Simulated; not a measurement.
A run of the program is set up as follows.

input.yaml

```yaml
crystal:
  lattice:
    - [2.9351665953, 0.0, 0.0]
    - [-1.4675832977, 2.5419288359, 0.0]
    - [0.0, 0.0, 4.69690505]
  atoms:
    - { symbol: Au, position: [0.661028, 0.317697, -0.002706] }
    - { symbol: Ag, position: [0.020306, 0.015763, 0.503537] }
hamiltonian:
  xc: pbesol
  pseudopotentials: { kind: paw }
kpoints:
  mp_grid: { grid: [10, 10, 6] }
scf:
  occupations: { method: fermi_dirac, width: 0.05 }
output:
  forces: true
  stress: true
  eigenvalues: true
```

Potentials or basis: built-in PAW.

Command:

```console
$ dft run input.yaml --threads 2 --pin off --max-ram 5632MiB --backend cpu --events-out ev --progress --plain --runs-dir out
```

(1) Estimate the largest force.

(2) Estimate the pressure.

## Answers

(1) 0.202 eV/Å.

(2) -4.7 GPa.

Caveat: the PAW data sets come from PBE, with cores solved anew for the run's functional, which leaves a small shift of forces and pressure.
